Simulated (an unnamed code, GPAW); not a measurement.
This is a calculation of NbMoW for the unnamed code. The cell comes from a database or a generator and needn't be the stable form of this composition.

Contents of input.yaml:

```yaml
crystal:
  lattice:
    - [0.0, 2.27316204, 6.80817098]
    - [1.60428321, 0.0, 6.80817098]
    - [1.60428321, 2.27316204, 0.0]
  atoms:
    - { symbol: W, position: [0.66307042, 0.66307042, 0.33692958] }
    - { symbol: Mo, position: [0.00325105, 0.00325105, 0.99674895] }
    - { symbol: Nb, position: [0.33367754, 0.33367754, 0.66632246] }
kpoints:
  mp_grid: { grid: [10, 10, 10] }
scf:
  occupations: { method: fermi_dirac, width: 0.05 }
hamiltonian:
  xc: pbesol
  pseudopotentials: { kind: all_electron, lapw: { basis_error: 0.001 } }
output:
  forces: true
  stress: true
  eigenvalues: true
  populations: true
```

Potentials or basis: all-electron LAPW, scalar-relativistic.

Command:

```bash
$ dft run input.yaml --threads 2 --pin off --max-ram 8192MiB --backend cpu --events-out ev --progress --plain --runs-dir out
```

**Question.** Translate it to GPAW 26.7.0 (ASE script). Potentials or basis there: PAW data sets generated for this functional, cutoff 600 eV.

**Answer.** As run (cutoffs and basis follow the program's own potentials, and thresholds, step limits or extra output files can differ):

File run.py:

```python
from ase import Atoms
from ase.dft.bandgap import bandgap
from ase.io import write
from ase.units import Bohr, GPa
from gpaw import GPAW, PW, setup_paths
from gpaw.elf import elf_from_dft_calculation

setup_paths.insert(0, '.')

atoms = Atoms(['W', 'Mo', 'Nb'],
              cell=[[0.0, 2.27316204, 6.80817098],
                    [1.60428321, 0.0, 6.80817098],
                    [1.60428321, 2.27316204, 0.0]],
              scaled_positions=[[0.66307042, 0.66307042, 0.33692958],
                                [0.00325105, 0.00325105, 0.99674895],
                                [0.33367754, 0.33367754, 0.66632246]],
              pbc=True)

calc = GPAW(mode=PW(600),
            xc='PBEsol',
            kpts={'size': (10, 10, 10), 'gamma': True},
            occupations={'name': 'fermi-dirac', 'width': 0.05},
            nbands=38,
            convergence={'density': 1e-05, 'energy': 1e-05},
            maxiter=150,
            txt='gpaw.txt')
atoms.calc = calc
energy = atoms.get_potential_energy()
forces = atoms.get_forces()
stress = atoms.get_stress()
calc.write('gs.gpw')
write('result.traj', atoms)
print(f'Energy: {energy:.6f} eV')
print('Forces (eV/A):')
print(forces.round(4))
print('Stress (GPa):', (stress / GPa).round(3))
print('Fermi level:', round(calc.get_fermi_level(), 4), 'eV')
print(f'Gap: {bandgap(calc)[0]:.4f} eV, direct: {bandgap(calc, direct=True)[0]:.4f} eV')

# fields on the real-space grid
write('density.cube', atoms, data=calc.get_pseudo_density() * Bohr**3)
write('potential.cube', atoms, data=calc.get_electrostatic_potential())
write('elf.cube', atoms, data=elf_from_dft_calculation(calc).data)
```

Potentials or basis: PAW data sets generated in the run's folder for this functional, pw.

The run is started by

```console
$ gpaw-setup -f PBEsol Mo Nb W
$ OMP_NUM_THREADS=1 python run.py
```

Both were run:

|  | unnamed code | GPAW |
| --- | --- | --- |
| Pressure | -7.1 GPa | -7.6 GPa |
| Largest force | 0.174 eV/Å | 0.198 eV/Å |

Where the unnamed code's input types no cutoff or centring, it takes its own default and a Γ-centred mesh.

Pressure is positive in compression.

Wall times with 3 atoms in the input: PBEsol single point in the unnamed code, 81 s on 2 threads of Intel Xeon 6975P-C (Granite Rapids). The hosts were shared, and the unnamed code was a development build.
